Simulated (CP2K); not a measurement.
GaP:

```
Ga P
1.0
     3.84172    0.00000    0.00000
    -1.92086    3.32703    0.00000
     0.00000    0.00000    6.33293
Ga P
2 2
Direct
  0.33333 0.66667 0.00005
  0.66667 0.33333 0.50005
  0.33333 0.66667 0.37395
  0.66667 0.33333 0.87395
```

Measurements of this composition are mostly on another form, of space group No. 216.

Program: CP2K 2026.2. Alike in all runs: potentials or basis POTENTIAL_UZH Ga GTH-PBE-q13, P GTH-PBE-q5; TZVP-MOLOPT-PBE-GTH basis; no spin polarisation; cell as given; k mesh 8 × 8 × 4; smearing fermi-dirac 0.05 eV.

Question: Order these runs on this cell by their band gap on the k mesh, lowest first.
A. level HLE16
B. level OLYP
C. level PBEsol; points a segment of the path (NPOINTS) 6; bands added on the path 4
D. level M06-L; points a segment of the path (NPOINTS) 6; bands added on the path 4

Answer: C (1.24 eV), B (1.56 eV), D (1.73 eV), A (1.92 eV).

Caveats: the basis of atomic orbitals isn't converged, which shifts pressures, moduli and gaps; the potentials were made for a functional far from this one (some runs).

A k mesh can miss the band edges.

Runs at the PBE level aren't shown here.

Wall-clock times with 4 atoms in the input: PBEsol band structure, 74 s; OLYP single point, 1.7 min; HLE16 single point, 1.7 min; M06-L band structure, 3.4 min. They ran on one thread of Arm Neoverse V2. Launch command of the longest: `OMP_NUM_THREADS=1 cp2k.psmp -i gap_bands.inp -o gap_bands.out`. This isn't a like-for-like benchmark. The hosts were shared with other jobs.
